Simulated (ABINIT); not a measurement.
# PtS: relaxation of cell and atoms with PBEsol

The system is PtS.

```
Pt S
1.0
     3.49446    0.00000    0.00000
     0.00000    3.49446    0.00000
     0.00000    0.00000    6.11629
Pt S
2 2
Direct
  0.00000 0.50000 0.00000
  0.50000 0.00000 0.50000
  0.00000 0.00000 0.25000
  0.00000 0.00000 0.75000
```

The cell comes from a database or a generator and needn't be the stable form of this composition.

* Program: ABINIT 10.8.3 (patched build)
* Task: relaxation of cell and atoms
* Functional: PBEsol
* Potentials or basis: JTH PAW PBE v2.0
* Cutoff: 544 eV
* k mesh: 7 × 7 × 4
* Occupations: fermi-dirac, width 0.05 eV
* Spin: no spin polarisation
* Cell freedom (optcell): 2
* Cutoff smearing ecutsm (Ha): 0.5
* Optimiser (ionmov): 2
* Force stop (Ha/bohr): 5e-05
* Fine-grid cutoff: 1088.46 eV

The relaxed volume is 18.47 Å³/atom, the relaxed cell is a = 3.482 Å, b = 3.482 Å, c = 6.094 Å, α = 90.00°, β = 90.00°, γ = 90.00° and the space group after relaxing (to 0.05 Å) is P4_2/mmc (No. 131). The energy gained by relaxing is 1.0 meV/atom and the ionic steps are 5. The pressure after relaxing is 0.0 GPa and the band gap on the k mesh is 0.59 eV, direct.

The path:
```
step  energy change (eV)  largest force (eV/Å)  pressure (GPa)  volume (Å³)
   1              0.0000                0.0000           -1.65        74.69
   2             -0.0030                0.0000           -0.85        74.31
   3             -0.0041                0.0000            0.00        73.92
   4             -0.0041                0.0000           -0.01        73.92
   5             -0.0041                0.0000            0.00        73.90
```

Final structure:
```yaml
crystal:
  lattice:
    - [3.48223, 0.00000, 0.00000]
    - [0.00000, 3.48223, 0.00000]
    - [0.00000, 0.00000, 6.09439]
  atoms:
    - { symbol: Pt, position: [0.00000, 0.50000, 0.00000] }
    - { symbol: Pt, position: [0.50000, 0.00000, 0.50000] }
    - { symbol: S, position: [0.00000, 0.00000, 0.25000] }
    - { symbol: S, position: [0.00000, 0.00000, 0.75000] }
```

Levels at points of the mesh, in eV from the valence-band top:
```tsv
k point	band 14	band 15	band 16	band 17	band 18	band 19
(0.00, 0.00, 0.00)	-1.81	-1.71	-1.30	3.56	3.56	3.73
(0.00, 0.00, 0.50)	-1.87	-0.18	-0.18	1.59	1.59	5.77
```

It took 5.3 min on 1 thread of Arm Neoverse V1, with other jobs on the host, peak memory 0.18 GiB.

Caveat: the PAW data sets were made with another functional, which shifts forces and pressure a little; spin-orbit coupling is left out, which moves the levels of the heavy elements; an odd mesh through Γ misses points on the zone boundary, where band edges often lie; the atomic spheres overlap. As with any semilocal functional, this PBEsol gap is likely too small.
